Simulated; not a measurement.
Crystal: NbSb2.

```
CELL_PARAMETERS angstrom
5.11950 -1.81595 0.00000
5.11950 1.81595 0.00000
-4.17531 0.00000 7.21149
ATOMIC_POSITIONS crystal
Sb 0.40400 0.40400 0.60700
Sb 0.59600 0.59600 0.39300
Sb 0.85800 0.85800 0.97300
Sb 0.14200 0.14200 0.02700
Nb 0.15700 0.15700 0.69600
Nb 0.84300 0.84300 0.30400
```

* Program: an electronic-structure code
* Task: single point
* Functional: PBEsol
* Potentials or basis: built-in PAW
* Cutoff: 420 eV (not typed: the program's choice for these potentials)
* k mesh: 8 × 8 × 4
* Occupations: fermi-dirac, width 0.05 eV
* Spin: no spin polarisation

On this cell: pressure -0.6 GPa; largest force 0.739 eV/Å; band gap on the k mesh none (metal or under the smearing width).

The same run follows on a disturbed copy (atoms moved at random, drawn with an rms of 0.05 Å):

```xyz
6
Lattice="5.1195 -1.8159 0.0000 5.1195 1.8159 0.0000 -4.1753 0.0000 7.2115" Properties=species:S:1:pos:R:3 pbc="T T T"
Sb    1.6086   -0.0043    4.3551
Sb    4.4489    0.0374    2.8153
Sb    4.6956   -0.0181    7.0211
Sb    1.3310    0.0067    0.1596
Nb   -1.2967    0.0427    5.0425
Nb    7.3916   -0.0225    2.1842
```

Question: What does the disturbed cell give?

Answer: The energy (extrapolated to zero smearing) moves by +11.7 meV/atom; pressure -0.2 GPa; largest force 1.209 eV/Å; band gap on the k mesh none (metal or under the smearing width).

Forces in eV/Å, atoms in the order of the input:
```
Sb  -0.019  0.080  0.307
Sb   0.248 -0.196 -0.034
Sb  -0.181  0.263 -0.494
Sb   0.426 -0.089  0.860
Nb  -0.161 -0.481 -1.098
Nb  -0.313  0.422  0.458
```

Stress tensor (GPa, compression positive):
```
 0.96  0.06 -1.22
 0.06 -1.74  0.26
-1.22  0.26  0.26
```

Caveats: the PAW data sets come from PBE, with cores solved anew for the run's functional, which leaves a small shift of forces and pressure.

Of two timed runs behind this (PBEsol single point; inputs of 6 atoms), the shorter took 16 s of wall time and the longer 56 s, on one thread of Intel Xeon at 2.3 GHz. Launch command: `dft run input.yaml --threads 1 --pin off --max-ram 3584MiB --backend cpu --events-out ev --progress --plain --runs-dir out`. The hosts were shared, so the times are rough. The program was a development build.
